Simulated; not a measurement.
CO₂ on several surfaces: where does it stick?

Plane-wave DFT, PBE+D3(BJ), scalar-relativistic PAW potentials, cutoff 420 eV, no spin-orbit coupling; no spin polarisation. One CO₂ on the relaxed slab of each surface, relaxed from 2 to 3 starts; the lowest end is kept. E_ads counts from the clean slab and the free molecule, negative is bound, no zero-point or thermal terms.

```tsv
surface	area per molecule (Å²)	slab thickness (Å)
ZnS (P6_3mc)(100), top plane ZnS	47	4.4
Ir (Fm-3m)(100), top plane Ir	29	5.8
GaN (P6_3mc)(100), top plane GaN	33	6.5
```

**Question.** Order the surfaces by binding, and say what becomes of the molecule.

**Answer.**
```tsv
surface	E_ads (eV)	ends as	lowest atom over the slab (Å)
GaN (P6_3mc)(100), top plane GaN	-1.53	one piece	0.92
ZnS (P6_3mc)(100), top plane ZnS	-0.27	one piece	1.91
Ir (Fm-3m)(100), top plane Ir	-0.12	one piece	3.22
```

**Question.** What does that mean for selective growth or etching at 600 K?

**Answer.** Where it stays in one piece the residence time is τ = 10⁻¹³ s × exp(−E_ads/k_BT): GaN (P6_3mc)(100), top plane GaN 10^0 s, ZnS (P6_3mc)(100), top plane ZnS 10^-11 s, Ir (Fm-3m)(100), top plane Ir 10^-12 s. The spread of 1.41 eV between the strongest and the weakest surface is 27 k_BT, which favours GaN (P6_3mc)(100), top plane GaN. Selectivity in a process also hangs on barriers, coverage, defects and the groups that really cover the surface; few starts were tried, so lower ends can exist.

Spin-orbit coupling, left out, matters for the members with heavy elements. Slabs are thin, meshes coarse (errors of a tenth or two of an eV), and their faces ideal or simply closed, not reconstructed as in a reactor.

Cost: about 190 core-minutes for the runs cited, on Intel Xeon 6975P-C (Granite Rapids), AMD EPYC 9R14 (Zen 4) (shared hosts).